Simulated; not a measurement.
# GdB₂: frozen-core PAW against all-electron methods

```yaml
crystal:
  lattice:
    - [3.31500, 0.00000, 0.00000]
    - [-1.65750, 2.87087, 0.00000]
    - [0.00000, 0.00000, 3.93600]
  atoms:
    - { symbol: Gd, position: [0.00000, 0.00000, 0.00000] }
    - { symbol: B, position: [0.33333, 0.66667, 0.50000] }
    - { symbol: B, position: [0.66667, 0.33333, 0.50000] }
```

Atom numbers follow the list: Gd1, B2, B3.

The cell is COD entry 1510702, as deposited and not checked against the literature; nothing was relaxed.

Where the f shell is localised, expect the real compound to differ from this run without U.

Other magnetic orders may lie lower; this is the state that the run reached.

Spin–orbit coupling is left out, though it moves levels of the heavy atoms by tenths of an eV or more.

Levels of theory: DFT, PBE, PAW with the program's default frozen-core files, scalar-relativistic; DFT, PBE, all-electron LAPW, scalar-relativistic.

For PAW: a Γ-centred 13×13×9 k mesh, Fermi–Dirac smearing of 0.08 eV, cutoff 420 eV, spin-polarised from start moments Gd1 7 μB. LAPW targets a basis error of 0.5 meV/atom. The runs share mesh, smearing and spin set-up. Plane-wave (PAW) pressures include the program's estimate of the Pulay term.

Stress and pressure are positive in compression.

Levels count from the Fermi level.

PAW results:

```json
{"quantity": "pressure (GPa)", "PAW": "-1.19"}
{"quantity": "stress xx (GPa)", "PAW": "-1.86"}
{"quantity": "stress zz (GPa)", "PAW": "0.17"}
{"quantity": "moment of the cell (μB)", "PAW": "7.202"}
{"quantity": "highest filled spin-up level at Γ (eV)", "PAW": "-0.758"}
{"quantity": "lowest empty spin-up level at Γ (eV)", "PAW": "5.008"}
{"quantity": "highest filled spin-up level at A (eV)", "PAW": "-3.292"}
{"quantity": "lowest empty spin-up level at A (eV)", "PAW": "0.600"}
{"quantity": "highest filled spin-up level at L (eV)", "PAW": "-0.098"}
{"quantity": "lowest empty spin-up level at L (eV)", "PAW": "4.905"}
```

(1) What does LAPW (all electrons) give for the same quantities?

## Answers

(1) 
```json
{"quantity": "pressure (GPa)", "LAPW": "-1.20"}
{"quantity": "stress xx (GPa)", "LAPW": "-1.88"}
{"quantity": "stress zz (GPa)", "LAPW": "0.16"}
{"quantity": "moment of the cell (μB)", "LAPW": "7.200"}
{"quantity": "highest filled spin-up level at Γ (eV)", "LAPW": "-0.758"}
{"quantity": "lowest empty spin-up level at Γ (eV)", "LAPW": "5.011"}
{"quantity": "highest filled spin-up level at A (eV)", "LAPW": "-3.278"}
{"quantity": "lowest empty spin-up level at A (eV)", "LAPW": "0.600"}
{"quantity": "highest filled spin-up level at L (eV)", "LAPW": "-0.099"}
{"quantity": "lowest empty spin-up level at L (eV)", "LAPW": "4.908"}
```

Timing: of two timed runs behind this (inputs of 3 atoms), the shorter needed 31 s of wall time and the longer 83 s, on one thread (processor not recorded). The program was a development build.
